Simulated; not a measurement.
SrGaGe: how the energy converges with the cutoff

SrGaGe, P-6m2, a = 4.269 Å, c = 4.712 Å. The structure is a Materials Project entry; whether it is the stable form wasn't checked. The program: PBE, PAW, cutoff varied, Γ-centred 12×12×10 mesh on 3 atoms, Gaussian smearing 0.10 eV; no spin polarisation. Single points at one geometry, the cutoff alone changed; ΔE is the energy at zero smearing over the run at 600 eV (runs within 0.3 meV/atom of it are left out). The runs up to 350 eV lie under the cutoff recommended for these PAW datasets.

| cutoff (eV) | ΔE (meV/atom) |
| --- | --- |
| 200 | 5689.41 |
| 250 | 846.87 |
| 300 | ? |
| 350 | 6.00 |
| 420 | 0.95 |

Task: Assume ΔE falls exponentially with the cutoff, fit y = ln ΔE against x, the cutoff in eV, to the other rows, and predict the missing value.

Result: y = 8.646, 6.742, 1.792, -0.051. Means x = 305.0, y = 4.2823; Σ(Δx)² = 29300, ΣΔxΔy = -1204; the slope is their ratio. y = 16.81 − 0.04109 x, a factor of ten per 56 eV. At 300 eV this gives ΔE = 88.50 meV/atom. The run gave 85.70, a ratio of 1.03. Between neighbouring rows the decay runs from a factor of ten per 43 eV to one per 87 eV, so one exponential is only a rough guide. The fast fall gives way to a slow tail.

Timing: 7 of the runs behind this (PBE single point; inputs of 3 atoms) took 5.6 to 18 s of wall time each (median 9.3 s), on 2 threads (processor not recorded). The program was a development build.
